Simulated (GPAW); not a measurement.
Write an ASE script for GPAW 26.7.0 that does the following.

| Item | Value |
| --- | --- |
| Task | relaxation of cell and atoms |
| Functional | PBEsol |
| Dispersion | D4 |
| Potentials or basis | PAW data sets generated in the run's folder for this functional |
| Cutoff | 600 eV |
| Basis | pw |
| k mesh | 7 × 7 × 7 |
| Occupations | fermi-dirac, width 0.05 eV |
| Spin | collinear spin, ferromagnetic start |
| Starting moments | [0.0, 3.0, 3.0, 3.0] μB |
| Maxiter | 150 |
| Optimizer | BFGS |
| Fmax | 0.02 eV/Å |
| Max steps | 60 |
| Convergence | density=1e-05 forces=0.0001 |

Fe3Ge:

```
Ge Fe
1.0
     0.00000    2.87559    2.87559
     2.87559    0.00000    2.87559
     2.87559    2.87559    0.00000
Ge Fe
1 3
Direct
  0.00000 0.00000 0.00000
  0.75000 0.75000 0.75000
  0.25000 0.25000 0.25000
  0.50000 0.50000 0.50000
```

The cell comes from a database or a generator and needn't be the stable form of this composition.

These files were run (other wordings do the same):

run.py

```python
from ase import Atoms
from ase.calculators.mixing import SumCalculator
from ase.filters import FrechetCellFilter
from ase.io import write
from ase.optimize import BFGS
from dftd4.ase import DFTD4
from gpaw import GPAW, PW, setup_paths

setup_paths.insert(0, '.')

atoms = Atoms(['Ge', 'Fe', 'Fe', 'Fe'],
              cell=[[0.0, 2.8755854299, 2.8755854299],
                    [2.8755854299, 0.0, 2.8755854299],
                    [2.8755854299, 2.8755854299, 0.0]],
              scaled_positions=[[0.0, 0.0, 0.0],
                                [0.75, 0.75, 0.75],
                                [0.25, 0.25, 0.25],
                                [0.5, 0.5, 0.5]],
              pbc=True)
atoms.set_initial_magnetic_moments([0.0, 3.0, 3.0, 3.0])

calc = GPAW(mode=PW(600),
            xc='PBEsol',
            kpts={'size': (7, 7, 7), 'gamma': True},
            occupations={'name': 'fermi-dirac', 'width': 0.05},
            nbands=30,
            convergence={'density': 1e-05, 'forces': 0.0001},
            maxiter=150,
            txt='gpaw.txt')
atoms.calc = SumCalculator([calc, DFTD4(method='pbesol')])
opt = BFGS(FrechetCellFilter(atoms), trajectory='relax.traj', logfile='-')
done = opt.run(fmax=0.02, steps=60)
calc.write('gs.gpw')
write('result.traj', atoms)
print('Converged:', done)
print('Cell:', atoms.cell.cellpar().round(4))
print('Volume:', round(atoms.get_volume(), 4))
print(atoms.get_scaled_positions().round(5))
```

Potentials or basis: PAW data sets generated in the run's folder for this functional, pw.

Launch:

```sh
$ gpaw-setup -f PBEsol Fe Ge
$ OMP_NUM_THREADS=1 python run.py
```

Results of the run:

```
Relaxed volume                         : 11.14 Å³/atom
Relaxed cell                           : a = 3.980 Å, b = 3.980 Å, c = 3.980 Å, α = 60.00°, β = 60.00°, γ = 60.00°
Space group after relaxing (to 0.05 Å) : Fm-3m (No. 225)
Energy gained by relaxing              : 33.4 meV/atom
Ionic steps                            : 5
Pressure after relaxing                : -0.1 GPa
Band gap on the k mesh                 : none (metal or under the smearing width)
Net moment                             : 5.09 μB per cell
Site moments                           : Ge -0.03; Fe +1.32, +2.51 μB
Dispersion energy per atom             : -0.242 eV
```

Caveat: each step starts from the last one's moments, so a moment once lost doesn't come back; the real-space grid changes only in steps as the cell moves; pairwise dispersion overbinds metals, which lowers pressure and volume.

Wall time 9.5 min on 1 thread of Intel(R) Xeon(R) Platinum 8259CL CPU @ 2.50GHz (Skylake/Cascade Lake), on a shared host, peak memory 0.51 GiB.
